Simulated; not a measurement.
Runs of the program on Hf. Symmetry: Fm-3m, No. 225, cubic system. The conventional cell has a = 4.440 Å, b = 4.440 Å, c = 4.440 Å, α = 90.00°, β = 90.00°, γ = 90.00°. Around Hf (site symmetry m-3m) lie 12 Hf at 3.14 Å. This isn't the form of Hf at room conditions, which is hcp.

```csv
task,level,cutoff (eV),pressure (GPa),V0 of scaled cells (Å³/atom),B0 (GPa)
equation of state,LDA,-,-,20.77,(b)
equation of state,r2SCAN,-,-,(a),98
band structure,LDA,211,-5.7,-,-
equation of state,PBEsol,-,-,(c),111
band structure,PBEsol,211,-1.7,-,-
```

Alike in all rows: potentials or basis all-electron LAPW, scalar-relativistic; no spin polarisation; cell as given; k mesh 10 × 10 × 10; smearing fermi-dirac 0.05 eV; basis error allowed 0.001 eV/atom.

Estimate the missing entries.

(a) 22.43; (b) 121; (c) 21.55.

Timing: 5 timed runs behind this took 7.3 to 57 s of wall time each (median 37 s), on one thread of AMD EPYC 7R13 (Zen 3). The hosts were shared, and the program was a development build.
